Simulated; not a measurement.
# Mo₂N: equilibrium cell

Method: plane-wave DFT with PAW (420 eV, 500 eV for r²SCAN). Each run relaxes cell and atoms to zero pressure from this start:

```yaml
crystal:
  lattice:
    - [-2.10000, 2.10000, 4.00000]
    - [2.10000, -2.10000, 4.00000]
    - [2.10000, 2.10000, -4.00000]
  atoms:
    - { symbol: Mo, position: [0.25800, 0.25800, 0.00000] }
    - { symbol: Mo, position: [0.00800, 0.50800, 0.50000] }
    - { symbol: Mo, position: [0.49200, 0.99200, 0.50000] }
    - { symbol: Mo, position: [0.74200, 0.74200, 0.00000] }
    - { symbol: N, position: [0.00000, 0.00000, 0.00000] }
    - { symbol: N, position: [0.75000, 0.25000, 0.50000] }
```

```json
{
 "Γ-centred k-mesh": "12×12×12",
 "occupation rule": "Gaussian smearing, 0.1 eV",
 "spin treatment": "unpolarised"
}
```

Lengths are those of the conventional cell, space group I4_1/amd.

**Question.** Order by relaxed volume, smallest first.
A. LDA
B. PBE
C. PBEsol
D. r2SCAN

**Answer.** A (11.58 Å³/atom), C (11.77 Å³/atom), D (11.96 Å³/atom), B (12.11 Å³/atom).

```
functional a (Å) c (Å) volume (Å³/atom) gap on mesh (eV)
       LDA  4.191  7.911             11.58             metal
    PBEsol  4.213  7.955             11.77             metal
       PBE  4.253  8.030             12.11             metal
    r2SCAN  4.254  7.929             11.96             metal
```

Cost: 4 runs of about 18 core-minutes in all, on Arm Neoverse V2 (shared hosts).